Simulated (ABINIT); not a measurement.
Set up this calculation in ABINIT 10.8.3 (patched build), as the native input.

* Task: equation of state
* Functional: PBEsol
* Potentials or basis: PseudoDojo NC SR PBEsol v0.4.1 standard
* Cutoff: 1170 eV
* k mesh: 8 × 8 × 4
* Occupations: fermi-dirac, width 0.05 eV
* Spin: no spin polarisation

TiTeSe:

```
Te Se Ti
1.0
     3.68513    0.00000    0.00000
    -1.84256    3.19141    0.00000
     0.00000    0.00000    6.63475
Te Se Ti
1 1 1
Direct
  0.66667 0.33333 0.25167
  0.33333 0.66667 0.76962
  0.00000 0.00000 0.97872
```

The cell comes from a database or a generator and needn't be the stable form of this composition.

These files were run (other wordings do the same):

run.abi

```
# Datasets: one volume each
ndtset 7
getwfk -1
scalecart1 3*0.9795861087
scalecart2 3*0.9864848297
scalecart3 3*0.9932883884
scalecart4 3*1.0000000000
scalecart5 3*1.0066227096
scalecart6 3*1.0131594038
scalecart7 3*1.0196128224

# Pseudopotentials
pp_dirpath "./"
pseudos "Te.upf, Se.upf, Ti.upf"

# Structure
acell 6.9638824871 6.9638824871 12.5378615485
rprim
     1.0000000000     0.0000000000     0.0000000000
    -0.5000000000     0.8660254038     0.0000000000
     0.0000000000     0.0000000000     1.0000000000
ntypat 3
znucl 52 34 22
natom 3
typat 1 2 3
xred
     0.6666666667     0.3333333333     0.2516679400
     0.3333333333     0.6666666667     0.7696176800
     0.0000000000     0.0000000000     0.9787153900

# Plane-wave basis
ecut 43.0

# k points
kptopt 1
ngkpt 8 8 4
nshiftk 1
shiftk 0.0 0.0 0.0

# Exchange and correlation
ixc -116133

# Bands and occupations
nband 27
occopt 3
tsmear 0.00183747

# SCF cycle
nstep 100
tolvrs 1.0e-10

# Output
iomode 3
prtwf 1
prtden 0
prteig 0
prtebands 0
enunit 1
```

Potentials or basis: PseudoDojo NC SR PBEsol v0.4.1 standard.

The run is started by

```bash
$ abinit run.abi > log 2>&1
```

Results of the run:

```yaml
Equilibrium_volume: 25.02 Å³/atom
Bulk_modulus_at_fixed_shape_and_positions: 72 GPa
Pressure_derivative_of_the_bulk_modulus: 4.2
```

Caveat: pressures at fixed basis lie under the slope of the energies; the cell was scaled at fixed shape and fractional positions, which overstates the stiffness of a crystal with free parameters, most of all of layers and chains; this functional lacks dispersion, which binds the layers, so the pressure and a relaxed spacing across them are unreliable.

Run time: 33 min on 1 thread of Arm Neoverse V2, on a shared host, peak memory 0.24 GiB.
